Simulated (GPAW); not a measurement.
# Cu (P6_3/mmc) in GPAW: equation of state with r2SCAN

Aim: the equation of state of Cu with r2SCAN.

Everything below comes from runs of GPAW 26.7.0. Logs are shortened: lines on timing, memory, paths and dates and some standing lists are left out, and cuts for length are marked. The log counts tension as positive stress, the text compression.

### 1 The structure

Symmetry: P6_3/mmc, No. 194, hexagonal system. The conventional cell has a = 2.534 Å, b = 2.534 Å, c = 4.113 Å, α = 90.00°, β = 90.00°, γ = 120.00°. Around Cu (site symmetry -6m2) lie 12 Cu at 2.52 to 2.53 Å.

This isn't the form of Cu at room conditions, which is fcc.

### 2 Equation of state, r2SCAN

File run.py:

```python
from ase import Atoms
from ase.eos import EquationOfState
from ase.io import Trajectory
from ase.units import GPa
from gpaw import GPAW, PW

atoms = Atoms(['Cu', 'Cu'],
              cell=[[2.5340966698, 0.0, 0.0],
                    [-1.2670483349, 2.1945920917, 0.0],
                    [0.0, 0.0, 4.112571]],
              scaled_positions=[[0.6666666667, 0.3333333333, 0.75],
                                [0.3333333333, 0.6666666667, 0.25]],
              pbc=True)

traj = Trajectory('eos.traj', 'w')
volumes, energies = [], []
for x in [0.94, 0.96, 0.98, 1.0, 1.02, 1.04, 1.06]:
    a = atoms.copy()
    a.set_cell(atoms.cell * x**(1 / 3), scale_atoms=True)
    calc = GPAW(mode=PW(600),
                xc='MGGA_X_R2SCAN+MGGA_C_R2SCAN',
                kpts={'size': (10, 10, 5), 'gamma': True},
                occupations={'name': 'fermi-dirac', 'width': 0.05},
                nbands=23,
                convergence={'density': 1e-05, 'energy': 1e-05},
                maxiter=150,
                txt=f'eos-{x:.2f}.txt')
    a.calc = calc
    energies.append(a.get_potential_energy(force_consistent=True))
    volumes.append(a.get_volume())
    p = -a.get_stress()[:3].mean() / GPa
    calc.write(f'eos-{x:.2f}.gpw')
    traj.write(a)
    print(f'{x:.2f} {volumes[-1]:10.4f} A^3 {energies[-1]:14.6f} eV {p:9.3f} GPa', flush=True)

v0, e0, B = EquationOfState(volumes, energies, eos='birchmurnaghan').fit()
print(f'V0 = {v0:.4f} A^3, E0 = {e0:.6f} eV, B0 = {B / GPa:.2f} GPa')
```

Potentials or basis: GPAW PAW data sets (gpaw-data 1.2.1), pw.

Started as:

```bash
> OMP_NUM_THREADS=1 python run.py
```

The log of the run:

```text
__  _  _
 | _ |_)|_||  |
 |__||  | ||/\| - 26.7.0

Input parameters:
  mode=PW(ecut=600.0),
  convergence={'density': 1e-05, 'energy': 1e-05},
  kpts=MonkhorstPack(size=(10, 10, 5), gamma=True),
  maxiter=150,
  nbands=23,
  occupations=Occupations(name='fermi-dirac', width=0.05),
  xc=XC(name='MGGA_X_R2SCAN+MGGA_C_R2SCAN')

Diagonalizing LCAO Hamiltonian
Converting LCAO to pw mode

          Cu

        Cu

Atoms  # Å, Bohr magnetons
|   | symbol |         x |        y |        z |    initial magnetic moments |
|---|--------|-----------|----------|----------|-----------------------------|
| 0 |     Cu |  1.241183 | 0.716597 | 3.021463 | ( 0.0000,  0.0000,  0.0000) |
| 1 |     Cu | -0.000000 | 1.433195 | 1.007154 | ( 0.0000,  0.0000,  0.0000) |

Unit cell  # Å
| periodic |         x |        y |        z |  lengths |     angles |
|----------|-----------|----------|----------|----------|------------|
|      yes |  2.482366 | 0.000000 | 0.000000 | 2.482366 |  90.000000 |
|      yes | -1.241183 | 2.149792 | 0.000000 | 2.482366 |  90.000000 |
|      yes |  0.000000 | 0.000000 | 4.028617 | 4.028617 | 120.000000 |

Number of symmetries: 12
Symmetry operations  # r_c * U_cc + t_c -> r_c
|    | kind |            matrix            |
|----|------|------------------------------|
|  0 |  σ   |  1, 1, 0,  0,-1, 0,  0, 0, 1 |
|  1 |  S6  |  1, 1, 0, -1, 0, 0,  0, 0,-1 |
|  2 |  E   |  1, 0, 0,  0, 1, 0,  0, 0, 1 |
|  3 |  C2  |  1, 0, 0, -1,-1, 0,  0, 0,-1 |
|  4 |  C2  |  0, 1, 0,  1, 0, 0,  0, 0,-1 |
|  5 |  C3  |  0, 1, 0, -1,-1, 0,  0, 0, 1 |
|  6 |  S6  |  0,-1, 0,  1, 1, 0,  0, 0,-1 |
|  7 |  σ   |  0,-1, 0, -1, 0, 0,  0, 0, 1 |
|  8 |  σ   | -1, 0, 0,  1, 1, 0,  0, 0, 1 |
|  9 |  i   | -1, 0, 0,  0,-1, 0,  0, 0,-1 |
| 10 |  C3  | -1,-1, 0,  1, 0, 0,  0, 0, 1 |
| 11 |  C2  | -1,-1, 0,  0, 1, 0,  0, 0,-1 |

BZ-sampling:
  Number of BZ points: 500
  Number of IBZ points: 58

  Monkhorst-Pack size: [10, 10, 5]
  Monkhorst-Pack shift: [0.05, 0.05, 0.0]

K-points  # in reciprocal-cell coordinates
|     |                                coordinates |     weight |
|-----|--------------------------------------------|------------|
|   0 | (  0.00000000,   0.00000000,   0.00000000) | 0.00200000 |
|   1 | (  0.00000000,   0.00000000,   0.20000000) | 0.00400000 |
|   2 | (  0.00000000,   0.00000000,   0.40000000) | 0.00400000 |
|   3 | (  0.10000000,   0.00000000,  -0.40000000) | 0.01200000 |
|   4 | (  0.10000000,   0.00000000,  -0.20000000) | 0.01200000 |
|   5 | (  0.10000000,   0.00000000,   0.00000000) | 0.01200000 |
|   6 | (  0.10000000,   0.00000000,   0.20000000) | 0.01200000 |
|   7 | (  0.10000000,   0.00000000,   0.40000000) | 0.01200000 |
|   8 | (  0.20000000,  -0.10000000,   0.00000000) | 0.01200000 |
|   9 | (  0.20000000,  -0.10000000,   0.20000000) | 0.02400000 |
| ... |                                            |            |
|  57 | (  0.50000000,   0.50000000,   0.40000000) | 0.01200000 |

Plane wave coefficients: 736
Cutoff: 600.0 eV

Spin-components: 1 (collinear spins)
Bands:           23
Projectors:      12
Spin-degeneracy: 2
Datatype:        complex128

Parallelization:
  kpt:    1
  domain: 1
  band:   1

Density:
  Valence electrons: 22.0
  Components: 1
  Grid points: [15 15 24]
  Charge: 0.0  # |e|

Potential:
  Grid points: [15 15 24]

species:
  Cu:
    name:    Copper
    Z:       29.0
    valence: 11
    core:    18
    charge:  0.0  # [|e|]
    compensation charges:
      type: gauss
      rc: 0.33  # [Å]
      lmax: 2
    cutoffs:
      filter: 2.06  # [Å]
      core: 2.43  # [Å]
    projectors
    | kind |    occ | energy [eV] | rcut [Å] |
    |------|--------|-------------|----------|
    |   4s |  1.000 |      -4.609 |    1.164 |
    |   4p |  0.000 |      -0.698 |    1.164 |
    |   3d | 10.000 |      -5.039 |    1.058 |
    |    s |        |      22.603 |    1.164 |
    |    p |        |      26.513 |    1.164 |
    |    d |        |      22.172 |    1.058 |

    Using partial waves for Cu as LCAO basis

Reference energy: -90042.903682  # eV

eigensolver:
  PPCG
  Converge bands: occupied
  niter=2

density mixing:
  MSR1-Mixer
  Pratt-step length: 0.05
  Maximum mixing coefficient: 0.75
  Old densities: 10
  SVD Regularization: 0.005
  Good broyden scale: 1.0
  Trust region scale: 1.0
  Backstep threshold: 4.0
  History deletion threshold: 6.0
  Fourier metric: weight=20.0, sigma=0.015

occupation numbers:
  Fermi-Dirac:
    width: 0.0500  # eV

poisson solver:
  ecut: 4800.0  # eV

xc functional:
  name: MGGA_X_R2SCAN+MGGA_C_R2SCAN with 2 nearest neighbor stencil

convergence criteria:
[... 6 lines left out ...]
|iter     | |      energy | eigst |  dens |
|---------|-|-------------|-------|-------|
|iter:   1| |  -20.876375 | -0.35 |       |
|iter:   2| |  -19.868482 | -1.42 | -0.92 |
|iter:   3| |  -19.518238 | -2.25 | -1.12 |
|iter:   4| |  -19.410964 | -2.12 | -1.35 |
|iter:   5| |  -19.421751 | -2.78 | -1.82 |
|iter:   6| |  -19.424939 | -2.60 | -2.12 |
|iter:   7| |  -19.421491 | -4.65 | -2.30 |
|iter:   8| |  -19.421299 | -5.37 | -2.80 |
|iter:   9| |  -19.421219 | -5.66 | -3.10 |
|iter:  10| |  -19.421220c| -7.07 | -3.85 |
|iter:  11| |  -19.421220c| -7.68c| -4.28 |
|iter:  12| |  -19.421220c| -8.94c| -4.80 |
|iter:  13| |  -19.421220c| -8.44c| -5.69c|

Converged in 13 steps
Energy contributions relative to reference atoms: (reference = -90042.903682)

Energy contributions:
  Kinetic:           1.079857
  Coulomb:          -2.858199
  Zero:              0.087974
  External:          0.000000
  Xc:              -17.727558
  Entropy:          -0.006588
  Spinorbit:         0.000000
  ----------------------------
  Free energy:     -19.424514
  Extrapolated:    -19.421220

dipole moment: (-0.000000, -0.000001, -0.000001)  # |e|*Ang

Fermi level: 9.143
Eigenvalues  # (at kpt = [0.000, 0.000, 0.000])
| band index |      eig [eV] | occ [0-2] |
|------------|---------------|-----------|
|          0 |        -1.336 |     2.000 |
|        ... |               |           |
|          4 |         5.746 |     2.000 |
|          5 |         5.999 |     2.000 |
|          6 |         5.999 |     2.000 |
|          7 |         6.298 |     2.000 |
|          8 |         6.298 |     2.000 |
|          9 |         7.194 |     2.000 |
|         10 |         7.194 |     2.000 |
|         11 |         7.831 |     2.000 |
|         12 |        13.741 |     0.000 |
|         13 |        32.347 |     0.000 |
|         14 |        33.377 |     0.000 |
|         15 |        33.377 |     0.000 |
|         16 |        34.868 |     0.000 |
|         17 |        34.868 |     0.000 |
|         18 |        35.414 |     0.000 |
|         19 |        35.972 |     0.000 |
|        ... |               |           |
|         22 |        41.337 |     0.000 |

No gap
No difference between direct/indirect transitions

Stress tensor  # eV/Ang^3
|         x |         y |         z |
|-----------|-----------|-----------|
| -0.093022 | -0.000000 |  0.000000 |
| -0.000000 | -0.093022 |  0.000000 |
|  0.000000 |  0.000000 | -0.088215 |

# Writing to eos-0.94.gpw (mode='')
```

Run time: 6.5 min. Hardware: 1 thread of Arm Neoverse V2, shared host; peak memory 0.57 GiB.

What came out:

```
Equilibrium volume                        : 11.62 Å³/atom (rough: see the caveat)
Bulk modulus at fixed shape and positions : 156 GPa (rough)
```

Energy against volume, from the lowest point:
| volume (Å³/atom) | energy (meV/atom) |
| --- | --- |
| 10.749 | 37.49 |
| 10.978 | 19.46 |
| 11.207 | 7.69 |
| 11.436 | 1.43 |
| 11.664 | 0.00 |
| 11.893 | 2.88 |
| 12.122 | 9.53 |

Caveat: with these Cu and Au data sets, volumes or pressures lay over 1.5 % or 2 GPa off other programs in two to four cells of ten; the cell was scaled at fixed shape and fractional positions, which overstates the stiffness of a crystal with free parameters, most of all of layers and chains; the PAW data sets were made with another functional, which shifts forces and pressure a little.
